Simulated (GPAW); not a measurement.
# TaC (Fm-3m) in GPAW: further runs

One crystal, TaC, is run at these levels: WC, revPBE+D4, PBE+D4; tasks: band structure, equation of state, elastic constants.

Program: GPAW 26.7.0. These are calculated values, not measurements. Logs are shortened: lines on timing, memory, paths and dates and some standing lists are left out, and cuts for length are marked. The log counts tension as positive stress, the text compression.

## Step 1: Starting point

The structure is cubic, space group Fm-3m (No. 225). Conventional cell: a = 4.446 Å, b = 4.446 Å, c = 4.446 Å, α = 90.00°, β = 90.00°, γ = 90.00°. Around Ta (site symmetry m-3m) lie 6 C at 2.22 Å. Around C (site symmetry m-3m) lie 6 Ta at 2.22 Å.

## Step 2: Band structure, WC, spin-orbit coupling, no magnetisation

run.py reads:

```python
import numpy as np
from ase.dft.bandgap import bandgap
from ase.io import read, write
from ase.units import GPa
from gpaw import GPAW, PW, setup_paths
from gpaw.spinorbit import soc_eigenstates

setup_paths.insert(0, '.')

atoms = read('TaC.cif')

calc = GPAW(mode=PW(800),
            xc='WC',
            kpts={'size': (8, 8, 8), 'gamma': True},
            occupations={'name': 'fermi-dirac', 'width': 0.05},
            nbands=19,
            convergence={'density': 1e-05, 'energy': 1e-05},
            maxiter=150,
            txt='gpaw.txt')
atoms.calc = calc
energy = atoms.get_potential_energy()
forces = atoms.get_forces()
stress = atoms.get_stress()
calc.write('gs.gpw')
write('result.traj', atoms)
print(f'Energy: {energy:.6f} eV')
print('Forces (eV/A):')
print(forces.round(4))
print('Stress (GPa):', (stress / GPa).round(3))
print('Fermi level:', round(calc.get_fermi_level(), 4), 'eV')
print(f'Gap: {bandgap(calc)[0]:.4f} eV, direct: {bandgap(calc, direct=True)[0]:.4f} eV')

path = atoms.cell.bandpath('GXWKGLUWLK,UX', npoints=100, eps=1e-4)
bs_calc = calc.fixed_density(kpts=path, symmetry='off', nbands=28,
                             convergence={'bands': 'CBM+6.0', 'eigenstates': 1e-6}, txt='bands.txt')
bs = bs_calc.band_structure()
bs.write('bs.json')
print(f'Gap on the path: {bandgap(bs_calc)[0]:.4f} eV')

soc = soc_eigenstates(bs_calc, theta=0, phi=0)
np.savetxt('soc_bands.dat', soc.eigenvalues(), fmt='%.4f')
mesh = soc_eigenstates('gs.gpw', theta=0, phi=0)
np.savetxt('soc_mesh.dat', mesh.eigenvalues(), fmt='%.4f')
print('Fermi level with spin-orbit coupling:', round(mesh.fermi_level, 4), 'eV')
```

TaC.cif reads:

```cif
data_TaC
_cell_length_a 3.14379675
_cell_length_b 3.14379675
_cell_length_c 3.14379675
_cell_angle_alpha 60.00000000
_cell_angle_beta 60.00000000
_cell_angle_gamma 60.00000000
_space_group_name_H-M_alt 'P1'
_space_group_name_Hall 'P 1'
_space_group_IT_number 1
loop_
_space_group_symop_operation_xyz
'x,y,z'
loop_
_atom_site_label
_atom_site_type_symbol
_atom_site_symmetry_multiplicity
_atom_site_Wyckoff_symbol
_atom_site_fract_x
_atom_site_fract_y
_atom_site_fract_z
_atom_site_occupancy
Ta1 Ta 1 a 0.0000000000 0.0000000000 0.0000000000 1
C1 C 1 a 0.5000000000 0.5000000000 0.5000000000 1
```

Potentials or basis: PAW data sets generated in the run's folder for this functional, pw.

Command:

```bash
$ gpaw-setup -f WC C Ta
$ OMP_NUM_THREADS=1 python run.py
```

gpaw.txt:

```text
__  _  _
 | _ |_)|_||  |
 |__||  | ||/\| - 26.7.0

Input parameters:
  mode=PW(ecut=800.0),
  convergence={'density': 1e-05, 'energy': 1e-05},
  kpts=MonkhorstPack(size=(8, 8, 8), gamma=True),
  maxiter=150,
  nbands=19,
  occupations=Occupations(name='fermi-dirac', width=0.05),
  xc=XC(name='WC')

Diagonalizing LCAO Hamiltonian
Converting LCAO to pw mode

                 C

       Ta

Atoms  # Å, Bohr magnetons
|   | symbol |        x |        y |        z |    initial magnetic moments |
|---|--------|----------|----------|----------|-----------------------------|
| 0 |     Ta | 0.000000 | 0.000000 | 0.000000 | ( 0.0000,  0.0000,  0.0000) |
| 1 |      C | 3.143797 | 1.815072 | 1.283450 | ( 0.0000,  0.0000,  0.0000) |

Unit cell  # Å
| periodic |        x |        y |        z |  lengths |    angles |
|----------|----------|----------|----------|----------|-----------|
|      yes | 3.143797 | 0.000000 | 0.000000 | 3.143797 | 60.000000 |
|      yes | 1.571898 | 2.722608 | 0.000000 | 3.143797 | 60.000000 |
|      yes | 1.571898 | 0.907536 | 2.566899 | 3.143797 | 60.000000 |

Number of symmetries: 48
Symmetry operations  # r_c * U_cc + t_c -> r_c
|    | kind |            matrix            |
|----|------|------------------------------|
|  0 |  σ   |  1, 0, 0,  1, 0,-1,  1,-1, 0 |
|  1 |  C2  |  1, 0, 0,  1,-1, 0,  1, 0,-1 |
|  2 |  E   |  1, 0, 0,  0, 1, 0,  0, 0, 1 |
|  3 |  σ   |  1, 0, 0,  0, 0, 1,  0, 1, 0 |
|  4 |  C4  |  1, 0,-1,  1, 0, 0,  1,-1, 0 |
|  5 |  S6  |  1, 0,-1,  1,-1, 0,  1, 0, 0 |
|  6 |  σ   |  1, 0,-1,  0, 1,-1,  0, 0,-1 |
|  7 |  C3  |  1, 0,-1,  0, 0,-1,  0, 1,-1 |
|  8 |  S6  |  1,-1, 0,  1, 0, 0,  1, 0,-1 |
|  9 |  C4  |  1,-1, 0,  1, 0,-1,  1, 0, 0 |
| 10 |  C3  |  1,-1, 0,  0,-1, 1,  0,-1, 0 |
| 11 |  σ   |  1,-1, 0,  0,-1, 0,  0,-1, 1 |
| 12 |  σ   |  0, 1, 0,  1, 0, 0,  0, 0, 1 |
| 13 |  C4  |  0, 1, 0,  0, 1,-1, -1, 1, 0 |
| 14 |  C3  |  0, 1, 0,  0, 0, 1,  1, 0, 0 |
| 15 |  S6  |  0, 1, 0, -1, 1, 0,  0, 1,-1 |
| 16 |  C2  |  0, 1,-1,  1, 0,-1,  0, 0,-1 |
| 17 |  σ   |  0, 1,-1,  0, 1, 0, -1, 1, 0 |
| 18 |  S4  |  0, 1,-1,  0, 0,-1,  1, 0,-1 |
| 19 |  C4  |  0, 1,-1, -1, 1, 0,  0, 1, 0 |
| 20 |  C3  |  0, 0, 1,  1, 0, 0,  0, 1, 0 |
| 21 |  σ   |  0, 0, 1,  0, 1, 0,  1, 0, 0 |
| 22 |  S6  |  0, 0, 1,  0,-1, 1, -1, 0, 1 |
| 23 |  C4  |  0, 0, 1, -1, 0, 1,  0,-1, 1 |
| 24 |  S4  |  0, 0,-1,  1, 0,-1,  0, 1,-1 |
| 25 |  C3  |  0, 0,-1,  0, 1,-1,  1, 0,-1 |
| 26 |  C2  |  0, 0,-1,  0,-1, 0, -1, 0, 0 |
| 27 |  S6  |  0, 0,-1, -1, 0, 0,  0,-1, 0 |
| 28 |  S4  |  0,-1, 1,  1,-1, 0,  0,-1, 0 |
| 29 |  C4  |  0,-1, 1,  0, 0, 1, -1, 0, 1 |
| 30 |  C2  |  0,-1, 1,  0,-1, 0,  1,-1, 0 |
| 31 |  σ   |  0,-1, 1, -1, 0, 1,  0, 0, 1 |
| 32 |  C3  |  0,-1, 0,  1,-1, 0,  0,-1, 1 |
| 33 |  S6  |  0,-1, 0,  0, 0,-1, -1, 0, 0 |
| 34 |  S4  |  0,-1, 0,  0,-1, 1,  1,-1, 0 |
| 35 |  C2  |  0,-1, 0, -1, 0, 0,  0, 0,-1 |
| 36 |  C2  | -1, 1, 0,  0, 1, 0,  0, 1,-1 |
| 37 |  S6  | -1, 1, 0,  0, 1,-1,  0, 1, 0 |
| 38 |  S4  | -1, 1, 0, -1, 0, 1, -1, 0, 0 |
| 39 |  C3  | -1, 1, 0, -1, 0, 0, -1, 0, 1 |
| 40 |  S6  | -1, 0, 1,  0, 0, 1,  0,-1, 1 |
| 41 |  C2  | -1, 0, 1,  0,-1, 1,  0, 0, 1 |
| 42 |  C3  | -1, 0, 1, -1, 1, 0, -1, 0, 0 |
| 43 |  S4  | -1, 0, 1, -1, 0, 0, -1, 1, 0 |
| 44 |  C2  | -1, 0, 0,  0, 0,-1,  0,-1, 0 |
| 45 |  i   | -1, 0, 0,  0,-1, 0,  0, 0,-1 |
| 46 |  σ   | -1, 0, 0, -1, 1, 0, -1, 0, 1 |
| 47 |  C2  | -1, 0, 0, -1, 0, 1, -1, 1, 0 |

BZ-sampling:
  Number of BZ points: 512
  Number of IBZ points: 29

  Monkhorst-Pack size: [8, 8, 8]
  Monkhorst-Pack shift: [0.0625, 0.0625, 0.0625]

K-points  # in reciprocal-cell coordinates
|     |                                coordinates |     weight |
|-----|--------------------------------------------|------------|
|   0 | (  0.00000000,   0.00000000,   0.00000000) | 0.00195312 |
|   1 | (  0.12500000,   0.12500000,   0.00000000) | 0.01171875 |
|   2 | (  0.12500000,   0.12500000,   0.12500000) | 0.01562500 |
|   3 | (  0.25000000,   0.12500000,   0.12500000) | 0.02343750 |
|   4 | (  0.25000000,   0.25000000,   0.00000000) | 0.01171875 |
|   5 | (  0.25000000,   0.25000000,   0.12500000) | 0.04687500 |
|   6 | (  0.25000000,   0.25000000,   0.25000000) | 0.01562500 |
|   7 | (  0.37500000,   0.25000000,  -0.37500000) | 0.04687500 |
|   8 | (  0.37500000,   0.25000000,   0.12500000) | 0.04687500 |
|   9 | (  0.37500000,   0.25000000,   0.25000000) | 0.04687500 |
| ... |                                            |            |
|  28 | (  0.50000000,   0.50000000,   0.50000000) | 0.00781250 |

Plane wave coefficients: 1158
Cutoff: 800.0 eV

Spin-components: 1 (collinear spins)
Bands:           19
Projectors:      11
Spin-degeneracy: 2
Datatype:        complex128

Parallelization:
  kpt:    1
  domain: 1
  band:   1

Density:
  Valence electrons: 17.0
  Components: 1
  Grid points: [21 21 21]
  Charge: 0.0  # |e|

Potential:
  Grid points: [21 21 21]

species:
  Ta:
    name:    Tantalum
    Z:       73.0
    valence: 13
    core:    60
    charge:  0.0  # [|e|]
    compensation charges:
      type: gauss
      rc: 0.42  # [Å]
      lmax: 2
    cutoffs:
      filter: 2.36  # [Å]
      core: 3.45  # [Å]
    projectors
    | kind |    occ | energy [eV] | rcut [Å] |
    |------|--------|-------------|----------|
    |   5s |  2.000 |     -72.793 |    1.365 |
    |   6s |  2.000 |      -5.470 |    1.365 |
    |   5p |  6.000 |     -39.422 |    1.349 |
    |   6p |  0.000 |      -1.354 |    1.349 |
    |   5d |  3.000 |      -3.632 |    1.307 |
    |    d |        |      23.579 |    1.307 |

    Using partial waves for Ta as LCAO basis

  C:
    name:    Carbon
    Z:       6.0
    valence: 4
    core:    2
    charge:  0.0  # [|e|]
    compensation charges:
      type: gauss
      rc: 0.20  # [Å]
      lmax: 2
    cutoffs:
      filter: 1.14  # [Å]
      core: 1.14  # [Å]
    projectors
    | kind |    occ | energy [eV] | rcut [Å] |
    |------|--------|-------------|----------|
    |   2s |  2.000 |     -13.666 |    0.635 |
    |   2p |  2.000 |      -5.241 |    0.635 |
    |    s |        |      13.545 |    0.635 |
    |    p |        |      21.971 |    0.635 |
    |    d |        |       0.000 |    0.635 |

    Using partial waves for C as LCAO basis

Reference energy: -425167.036958  # eV

eigensolver:
  PPCG
  Converge bands: occupied
  niter=2

density mixing:
  MSR1-Mixer
  Pratt-step length: 0.05
  Maximum mixing coefficient: 0.75
  Old densities: 10
  SVD Regularization: 0.005
  Good broyden scale: 1.0
  Trust region scale: 1.0
  Backstep threshold: 4.0
  History deletion threshold: 6.0
  Fourier metric: weight=20.0, sigma=0.015

occupation numbers:
  Fermi-Dirac:
    width: 0.0500  # eV

poisson solver:
  ecut: 6400.0  # eV

xc functional:
  name: WC with 2 nearest neighbor stencil

convergence criteria:
[... 6 lines left out ...]
|iter     | |      energy | eigst |  dens |
|---------|-|-------------|-------|-------|
|iter:   1| |  -23.330651 | +0.03 |       |
|iter:   2| |  -22.770270 | -2.60 | -0.86 |
|iter:   3| |  -21.413559 | -1.55 | -0.93 |
|iter:   4| |  -21.424365 | -3.46 | -1.71 |
|iter:   5| |  -21.431267 | -3.57 | -1.95 |
|iter:   6| |  -21.431252 | -5.67 | -3.16 |
|iter:   7| |  -21.431255c| -7.25 | -3.79 |
|iter:   8| |  -21.431255c| -7.98c| -4.31 |
|iter:   9| |  -21.431255c| -9.80c| -5.51c|

Converged in 9 steps
Energy contributions relative to reference atoms: (reference = -425167.036958)

Energy contributions:
  Kinetic:          18.364442
  Coulomb:         -19.377377
  Zero:             -0.174069
  External:          0.000000
  Xc:              -20.240500
  Entropy:          -0.007504
  Spinorbit:         0.000000
  ----------------------------
  Free energy:     -21.435007
  Extrapolated:    -21.431255

dipole moment: (-22.610446, -13.054147, -9.230676)  # |e|*Ang

Fermi level: 14.266
Eigenvalues  # (at kpt = [0.000, 0.000, 0.000])
| band index |      eig [eV] | occ [0-2] |
|------------|---------------|-----------|
|          0 |       -54.471 |     2.000 |
|        ... |               |           |
|          3 |       -20.943 |     2.000 |
|          4 |        -0.682 |     2.000 |
|          5 |        12.726 |     2.000 |
|          6 |        12.726 |     2.000 |
|          7 |        12.726 |     2.000 |
|          8 |        13.615 |     2.000 |
[... 8 lines left out ...]
|         17 |        38.116 |     0.000 |
|         18 |        40.614 |     0.000 |

No gap
No difference between direct/indirect transitions

Forces  # eV/Ang
|       x |        y |       z |
|---------|----------|---------|
| 0.00000 |  0.00000 | 0.00000 |  # Ta   0
| 0.00000 | -0.00000 | 0.00000 |  # C    1

Stress tensor  # eV/Ang^3
|         x |         y |         z |
|-----------|-----------|-----------|
| -0.000411 |  0.000000 |  0.000000 |
|  0.000000 | -0.000411 | -0.000000 |
|  0.000000 | -0.000000 | -0.000411 |

# Writing to gs.gpw (mode='')
```

stdout:

```text
Energy: -21.431255 eV
Forces (eV/A):
[[ 0.  0.  0.]
 [ 0. -0.  0.]]
Stress (GPa): [-0.066 -0.066 -0.066 -0.     0.     0.   ]
Fermi level: 14.2657 eV
Gap: 0.0000 eV, direct: 0.0000 eV
Gap on the path: 0.0000 eV
Fermi level with spin-orbit coupling: 14.2672 eV
```

bands.txt:

```text
Diagonalizing LCAO Hamiltonian
Converting LCAO to pw mode
convergence criteria:
- Maximum integral of absolute [eigenst]ate change: 1e-06 eV^2 / valence electron
maximum number of iterations: 150

SCF iterations
|iter     | |      energy | eigst |  dens |
|---------|-|-------------|-------|-------|
|iter:   1| |             | +0.35 |       |
[... 104 lines left out ...]
         [0.375     , 0.375     , 0.75      ],
         [0.625     , 0.25      , 0.625     ],
         [0.60416667, 0.20833333, 0.60416667],
         [0.58333333, 0.16666667, 0.58333333],
         [0.5625    , 0.125     , 0.5625    ],
         [0.54166667, 0.08333333, 0.54166667],
         [0.52083333, 0.04166667, 0.52083333],
         [0.5       , 0.        , 0.5       ]])),
  maxiter=150,
  nbands=28,
  occupations=Occupations(name='fermi-dirac', width=0.05),
  symmetry=Symmetry(point_group=False, time_reversal=False),
  xc=XC(name='WC')
```

Run time: 47 s. Hardware: 1 thread of Arm Neoverse V1, shared host; peak memory 0.29 GiB.

What came out:

```yaml
Free_energy: -21.4350 eV
Pressure: 0.1 GPa
Band_gap_along_the_path: none (metal or under the smearing width)
```

Levels at the corners of the path, in eV from the Fermi level:
```tsv
point	band 15	band 16	band 17	band 18	band 19	band 20	band 21	band 22
Γ	-1.32	-1.32	-0.83	-0.83	-0.55	-0.55	-0.55	-0.55
X	-2.04	-2.04	-1.57	-1.57	2.40	2.40	3.64	3.64
W	-4.75	-4.75	1.43	1.43	1.44	1.44	3.88	3.88
K	-3.93	-3.93	-0.80	-0.80	2.89	2.89	3.82	3.82
Γ	-1.32	-1.32	-0.83	-0.83	-0.55	-0.55	-0.55	-0.55
L	-5.61	-5.61	2.46	2.46	2.50	2.50	3.61	3.61
U	-3.93	-3.93	-0.80	-0.80	2.89	2.89	3.82	3.82
W	-4.75	-4.75	1.43	1.43	1.44	1.44	3.88	3.88
L	-5.61	-5.61	2.46	2.46	2.50	2.50	3.61	3.61
K	-3.93	-3.93	-0.80	-0.80	2.89	2.89	3.82	3.82
U	-3.93	-3.93	-0.80	-0.80	2.89	2.89	3.82	3.82
X	-2.04	-2.04	-1.57	-1.57	2.40	2.40	3.64	3.64
```

Caveat: spin-orbit coupling was added after a scalar SCF, so levels and gaps hold it while energy, forces, pressure and moments don't; this program's spin-orbit splittings come out too wide for heavy elements.

(Continued in part 2 of 2.)
